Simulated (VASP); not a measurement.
AgAu3:

```
CELL_PARAMETERS angstrom
4.12163 0.00000 0.00000
0.00000 4.12163 0.00000
0.00000 0.00000 4.12163
ATOMIC_POSITIONS crystal
Ag 0.50000 0.50000 0.50000
Au 0.50000 0.00000 0.00000
Au 0.00000 0.50000 0.00000
Au 0.00000 0.00000 0.50000
```

The cell comes from a database or a generator and needn't be the stable form of this composition.

```yaml
Program: VASP 6.6.1
Task: relaxation of cell and atoms
Functional: PBE
Dispersion: D3(BJ)
Potentials_or_basis: VASP PAW PBE potentials, release 64 (Ag, Au)
Cutoff: 600 eV
k_mesh: 12 × 12 × 12
Occupations: gaussian, width 0.1 eV
Spin: no spin polarisation
```

At the start: pressure -3.3 GPa; volume 17.50 Å³/atom.

Q: Where does the relaxation end?

A: Over 3 steps the energy falls by 4.3 meV/atom and the volume is 17.10 Å³/atom (-2.3 %); space group Pm-3m (No. 221, to 0.05 Å).

The path:
```csv
step,energy change (eV),largest force (eV/Å),pressure (GPa),volume (Å³)
1,0.0000,0.0000,-3.27,70.02
2,0.0096,0.0000,4.65,66.46
3,-0.0173,0.0000,-0.01,68.38
```

Final structure:
```
Ag Au
1.0
     4.08932    0.00000    0.00000
     0.00000    4.08932    0.00000
     0.00000    0.00000    4.08932
Ag Au
1 3
Cartesian
  2.0447 2.0447 2.0447
  2.0447 0.0000 0.0000
  0.0000 2.0447 0.0000
  0.0000 0.0000 2.0447
```

Caveat: pairwise dispersion overbinds metals, which lowers pressure and volume.

The PBE+D3(BJ) cell relaxation behind this (4 atoms in its input) took 5.2 min (wall time) on one MPI rank of Intel Xeon 6975P-C (Granite Rapids). The command was `mpirun -np 1 vasp_std > vasp.out`. The host was shared with other jobs, which can slow a run.
